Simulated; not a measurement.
## Mn3Si: equation of state with PBE

The system is Mn3Si.

```xyz
4
Lattice="0.0000 2.8610 2.8610 2.8610 0.0000 2.8610 2.8610 2.8610 0.0000" Properties=species:S:1:pos:R:3 pbc="T T T"
Mn    4.2915    4.2915    4.2915
Mn    1.4305    1.4305    1.4305
Mn    2.8610    2.8610    2.8610
Si    0.0000    0.0000    0.0000
```

```yaml
Program: an electronic-structure code
Task: equation of state
Functional: PBE
Potentials_or_basis: all-electron LAPW, scalar-relativistic
Basis_error_allowed: 0.001 eV/atom
k_mesh: 8 × 8 × 8
Occupations: fermi-dirac, width 0.05 eV
Spin: collinear spin, ferromagnetic start
Starting_moments: "[4.0, 4.0, 4.0, 0.0] μB"
```

```yaml
Equilibrium_volume: 11.23 Å³/atom
Bulk_modulus: 212 GPa
Pressure_derivative_of_the_bulk_modulus: 4.6
```

Energy against volume, from the lowest point:
```
volume (Å³/atom)  energy (meV/atom)
          11.007               2.87
          11.241               0.00
          11.475               3.49
          11.709              12.71
          11.943              27.04
          12.177              45.90
          12.412              68.74
```

All runs of the series together: 3.1 min on 4 threads of Arm Neoverse V1, with other jobs on the host.

Caveat: the starting moments weren't kept.
